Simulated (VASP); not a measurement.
# HgS, band structure: which settings are enough?

HgS, P3_221 (no. 154), 6 atoms in the cell. TB-mBJ; PAW potentials Hg, S (PBE set). VASP 6.6.1.

Wanted: band energies at the path's corners within 0.02 eV; smallest gap over path and mesh within 0.01 eV.

What the run is for: bands; Accuracy asked: standard; Route: KPOINTS_OPT.

Band energies at the path's corners: counted from the valence top.

POSCAR:
```
HgS
1.0
    4.1450000000      0.0000000000      0.0000000000
   -2.0725000000      3.5896752987      0.0000000000
    0.0000000000      0.0000000000      9.4960000000
Hg S
3 3
Direct
    0.2802000000      0.2802000000      0.0000000000
    0.0000000000      0.7198000000      0.3333333333
    0.7198000000      0.0000000000      0.6666666667
    0.5111000000      0.5111000000      0.5000000000
    0.0000000000      0.4889000000      0.8333333333
    0.4889000000      0.0000000000      0.1666666667
```

The series start from Plane-wave cutoff (eV): 300; k-point mesh: 5 × 5 × 2; k points a path segment: 12; Electronic threshold (eV): 1e-6; Precision mode (PREC): Accurate; Bands in all (NBANDS): 43; Aspherical gradient terms in the spheres (LASPH): yes. Each series keeps the choices made before it, and each single choice may use up half of a tolerance. Times cover all steps of a run.

## Plane-wave cutoff (eV)

| Plane-wave cutoff (eV) | Band energies at the path's corners, largest deviation (eV) | Smallest gap over path and mesh (eV) | Time (s) |
|---|---|---|---|
| 210 | 0.025 | 2.104 | 50 |
| 260 | 0.008 | 2.080 | 58 |
| 300 | 0.009 | 2.078 | 80 |
| 340 | 0.007 | 2.078 | 96 |
| 420 | 0.004 | 2.078 | 110 |
| 520 (reference) | 0.000 | 2.079 | 161 |

Chosen: 260, the loosest value from which every tighter one stays within half of the tolerance.

## k-point mesh

| k-point mesh | Band energies at the path's corners, largest deviation (eV) | Smallest gap over path and mesh (eV) | Time (s) |
|---|---|---|---|
| 2 × 2 × 1 | 0.116 | 2.130 | 46 |
| 3 × 3 × 1 | 0.023 | 2.089 | 51 |
| 3 × 3 × 2 | 0.024 | 2.087 | 49 |
| 4 × 4 × 2 | 0.011 | 2.081 | 55 |
| 5 × 5 × 2 | 0.009 | 2.080 | 58 |
| 6 × 6 × 3 | 0.008 | 2.079 | 77 |
| 8 × 8 × 3 (reference) | 0.000 | 2.071 | 96 |

Chosen: 8 × 8 × 3; the next looser run is off by more than half of the tolerance, so convergence isn't shown beyond this value.

## Electronic threshold (eV)

| Electronic threshold (eV) | Band energies at the path's corners, largest deviation (eV) | Smallest gap over path and mesh (eV) | Time (s) |
|---|---|---|---|
| 0.001 | 0.000 | 2.071 | 47 |
| 0.0001 | 0.000 | 2.071 | 54 |
| 1e-5 | 0.000 | 2.071 | 75 |
| 1e-6 | 0.000 | 2.071 | 69 |
| 1e-7 (reference) | 0.000 | 2.071 | 81 |

Chosen: 0.001.

## Precision mode (PREC)

| Precision mode (PREC) | Band energies at the path's corners, largest deviation (eV) | Smallest gap over path and mesh (eV) | Time (s) |
|---|---|---|---|
| SingleN | 0.096 | 2.136 | 33 |
| Normal | 0.011 | 2.080 | 29 |
| Accurate (reference) | 0.000 | 2.071 | 47 |

Chosen: Accurate; the one before it in the list is off by more than half of the tolerance.

## Bands in all (NBANDS)

| Bands in all (NBANDS) | Band energies at the path's corners, largest deviation (eV) | Smallest gap over path and mesh (eV) | Time (s) |
|---|---|---|---|
| 29 | 0.009 | 2.071 | 41 |
| 30 | 0.001 | 2.071 | 42 |
| 31 | 0.002 | 2.070 | 39 |
| 33 | 0.003 | 2.071 | 37 |
| 43 | 0.003 | 2.071 | 47 |
| 53 (reference) | 0.000 | 2.069 | 58 |

Chosen: 29.

## Aspherical gradient terms in the spheres (LASPH)

| Aspherical gradient terms in the spheres (LASPH) | Band energies at the path's corners, largest deviation (eV) | Smallest gap over path and mesh (eV) | Time (s) |
|---|---|---|---|
| yes | 0.000 | 2.071 | 41 |
| no | 0.070 | 2.141 | 28 |

Chosen: yes; no other choice that stays within half of the tolerance saves 30 % of the time.

Also changed on the way: k points a path segment: 5.

## All choices together

| Input | Band energies at the path's corners, largest deviation (eV) | Smallest gap over path and mesh (eV) | Time (s) |
|---|---|---|---|
| the program's defaults (naive) | 0.094 | 2.164 | 24 |
| chosen settings | 0.006 | 2.071 | 41 |
| reference settings throughout | 0.000 | 2.070 | 484 |

The chosen settings stay within the tolerance of the reference run, but the reference itself isn't shown to be converged in: k-point mesh.

## The input

INCAR.step1:
```
SYSTEM = HgS
ISMEAR = 0 ; SIGMA = 0.03
LWAVE = .TRUE. ; LCHARG = .FALSE.
NBANDS = 29 ; PREC = Accurate
LASPH = .TRUE. ; LREAL = .FALSE.
ALGO = Normal ; EDIFF = 0.001
NELM = 120 ; GGA_COMPAT = .FALSE.
ENCUT = 260 ; EFERMI = MIDGAP
GGA = PE ; KPAR = 2
```

INCAR.step2, as INCAR.step1 but for:
```
- LWAVE = .TRUE.
- GGA = PE
+ METAGGA = MBJ
+ LWAVE = .FALSE.
+ LMIXTAU = .TRUE.
+ ISTART = 1
```

KPOINTS:
```
Automatic mesh
0
Gamma
  8 8 3
  0 0 0
```

KPOINTS_OPT:
```
path GMKGALHA,LM,KH
5
line-mode
reciprocal
 0.0000000000  0.0000000000  0.0000000000  G
 0.5000000000  0.0000000000  0.0000000000  M

 0.5000000000  0.0000000000  0.0000000000  M
 0.3333333333  0.3333333333  0.0000000000  K

 0.3333333333  0.3333333333  0.0000000000  K
 0.0000000000  0.0000000000  0.0000000000  G

 0.0000000000  0.0000000000  0.0000000000  G
 0.0000000000  0.0000000000  0.5000000000  A

 0.0000000000  0.0000000000  0.5000000000  A
 0.5000000000  0.0000000000  0.5000000000  L

 0.5000000000  0.0000000000  0.5000000000  L
 0.3333333333  0.3333333333  0.5000000000  H

 0.3333333333  0.3333333333  0.5000000000  H
 0.0000000000  0.0000000000  0.5000000000  A

 0.5000000000  0.0000000000  0.5000000000  L
 0.5000000000  0.0000000000  0.0000000000  M

 0.3333333333  0.3333333333  0.0000000000  K
 0.3333333333  0.3333333333  0.5000000000  H
```

Commands (each step's output is kept before the next begins):
```
cat potpaw_PBE.64/Hg/POTCAR potpaw_PBE.64/S/POTCAR > POTCAR
cp INCAR.step1 INCAR
mpirun -np 2 vasp_std > vasp.out
cp INCAR.step2 INCAR
mpirun -np 2 vasp_std > vasp.out
```

Limits: Spin-orbit coupling is off, though it shifts bands of the heavy elements by a tenth of an eV or more.

The chosen input took VASP 6.6.1 41 s on 2 cores (Intel Xeon 6975P-C (Granite Rapids)), a shared host.

## An input that fails: one k point for a small cell

It runs to its end, but against the unchanged starting input it is off by 0.558 eV in the band energies at the path's corners, 0.103 eV in the smallest gap over path and mesh.

k mesh: 5 × 5 × 2 becomes 1 × 1 × 1.

Changes against the starting input:
```
(all steps)
- NELM = 120
- KPAR = 2
+ NELM = 100
```
